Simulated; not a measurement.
Computed with DFT PBE, scalar-relativistic, plane waves, PAW.

Plane waves to 420 eV, a k mesh through Γ of 12×12×12 on the computed 4-atom cell and Gaussian smearing (0.10 eV); no spin polarisation.

Structure with the computed forces (eV/Å) in the last three columns:

```xyz
4
Lattice="1.9554 1.1289 6.9726 -1.9554 1.1289 6.9726 0.0000 -2.2579 6.9726" Properties=species:S:1:pos:R:3:forces:R:3 pbc="T T T" pressure_GPa=11.05
Te    0.0000    0.0000   12.4759    0.0000    0.0000    2.1160
Te    0.0000    0.0000    8.4420    0.0000    0.0000   -2.1160
Pt    0.0000    0.0000   18.4251    0.0000    0.0000   -3.3890
Pt    0.0000    0.0000    2.4928    0.0000    0.0000    3.3890
```

Stress tensor (GPa, compression positive):

```
14.58  0.00  0.00
 0.00 14.58  0.00
 0.00  0.00  3.99
```

Spin–orbit coupling is left out, which can shift energies with elements as heavy as these.

Time and hardware: the PBE single point behind this (4 atoms in its input) needed 32 s (wall time) on one thread (processor not recorded). The program was a development build.
